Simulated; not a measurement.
Runs of the program on Mg2Ge. The structure is cubic, space group Fm-3m (No. 225). Conventional cell: a = 6.378 Å, b = 6.378 Å, c = 6.378 Å, α = 90.00°, β = 90.00°, γ = 90.00°. Ge (site symmetry m-3m) has 8 Mg at 2.76 Å as nearest neighbours. Around Mg (site symmetry -43m) lie 4 Ge at 2.76 Å.

```tsv
level	gap on the mesh (eV)	pressure (GPa)
PBEsol	(a)	-0.4
PBE	(b)	1.0
LDA	(c)	-2.2
r2SCAN	0.58	-0.3
```

Alike in all rows: task band structure; potentials or basis all-electron LAPW, scalar-relativistic; no spin polarisation; cell as given; k mesh 7 × 7 × 7; cutoff (eV) 178; smearing fermi-dirac 0.05 eV; basis error allowed 0.002 eV/atom.

Q: Estimate the missing entries.

A: (a) 0.22; (b) 0.28; (c) 0.27.

Caveats: the mesh misses the band edges, which the band path finds closer together.

A k mesh can miss the band edges, and the runs leave out spin-orbit coupling on Ge.

Timing: 4 timed runs behind this (inputs of 3 atoms) took 5.5 to 6.1 s of wall time each, on 2 threads of AMD EPYC 7R43 (Zen 3). The hosts were shared, so the times are rough. The program was a development build.
